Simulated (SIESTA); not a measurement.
SiO2:

```
CELL_PARAMETERS angstrom
5.06109 0.00000 0.00000
-2.53054 4.38303 0.00000
0.00000 0.00000 5.54050
ATOMIC_POSITIONS crystal
Si 0.50000 0.00000 0.00000
Si 0.50000 0.50000 0.33333
Si 0.00000 0.50000 0.66667
O 0.41726 0.20863 0.16667
O 0.79137 0.20863 0.83333
O 0.20863 0.41726 0.50000
O 0.58274 0.79137 0.16667
O 0.20863 0.79137 0.83333
O 0.79137 0.58274 0.50000
```

The cell comes from a database or a generator and needn't be the stable form of this composition.

Base run:

* Program: SIESTA 5.4.2
* Functional: LDA
* Potentials or basis: PseudoDojo 0.4 standard (LDA files)
* Basis: DZP (energy shift 0.003 Ry)
* Grid cutoff: 800 Ry
* Energy shift: 0.003 Ry
* k mesh: 6 × 6 × 5
* Occupations: fermi-dirac, width 0.05 eV
* Spin: no spin polarisation

Its results: band gap on the k mesh 5.69 eV, indirect (least direct gap 5.90 eV); pressure -0.4 GPa; largest force 0.271 eV/Å.

**Question.** The run is repeated on the same cell with these changes: functional from LDA to PBEsol; potentials or basis from PseudoDojo 0.4 standard (LDA files) to PseudoDojo 0.4 standard (PBEsol files). What comes out?

**Answer.** Band gap on the k mesh 5.78 eV, indirect (least direct gap 5.99 eV); pressure 4.5 GPa; largest force 0.498 eV/Å.

Caveats: the basis of atomic orbitals isn't converged, which shifts pressures, moduli and gaps.

Wall time of the runs with 9 atoms in the input: LDA band structure, 5.1 min; PBEsol band structure, 5.5 min. They ran on one thread of Intel Xeon at 2.5 GHz (Skylake/Cascade Lake). Launch command of the longer: `siesta SiO2.fdf > SiO2.out 2>&1`. This isn't a like-for-like benchmark. The hosts were shared with other jobs, which can slow a run.
